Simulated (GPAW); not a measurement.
Crystal: MoP.

```xyz
2
Lattice="3.2230 0.0000 0.0000 -1.6115 2.7912 0.0000 0.0000 0.0000 3.1910" Properties=species:S:1:pos:R:3 pbc="T T T"
Mo    0.0000    0.0000    0.0000
P     0.0000    1.8608    1.5955
```

```yaml
Program: GPAW 26.7.0
Task: relaxation of cell and atoms
Functional: BLYP
Potentials_or_basis: PAW data sets generated in the run's folder for this functional
Cutoff: 600 eV
Basis: pw
k_mesh: 10 × 10 × 8
Occupations: fermi-dirac, width 0.05 eV
Spin: no spin polarisation
```

At the start: pressure 13.0 GPa; volume 14.35 Å³/atom.

Q: How do energy, volume and symmetry change on relaxing?

A: Over 7 steps the energy falls by 36.6 meV/atom and the volume is 15.28 Å³/atom (+6.5 %); space group P-6m2 (No. 187, to 0.05 Å).

The path:
| step | energy change (eV) | largest force (eV/Å) | pressure (GPa) | volume (Å³) |
| --- | --- | --- | --- | --- |
| 1 | 0.0000 | 0.0000 | 13.00 | 28.71 |
| 2 | -0.0459 | 0.0000 | 7.19 | 29.43 |
| 3 | -0.0706 | 0.0000 | 0.41 | 30.43 |
| 4 | -0.0716 | 0.0000 | -0.16 | 30.53 |
| 5 | -0.0728 | 0.0000 | -0.54 | 30.63 |
| 6 | -0.0731 | 0.0000 | -0.31 | 30.61 |
| 7 | -0.0731 | 0.0000 | -0.06 | 30.57 |

Final structure:
```
Mo P
1.0
     3.30990    0.00000    0.00000
    -1.65495    2.86645    0.00000
     0.00000    0.00000    3.22206
Mo P
1 1
Direct
  0.00000 0.00000 0.00000
  0.33333 0.66667 0.50000
```

Caveat: the real-space grid changes only in steps as the cell moves.

Run time: the BLYP cell relaxation behind this (2 atoms in its input) took 2.1 min of wall time on one thread of Intel Xeon Platinum 8259CL (Skylake/Cascade Lake). The host was shared, so the time is rough.
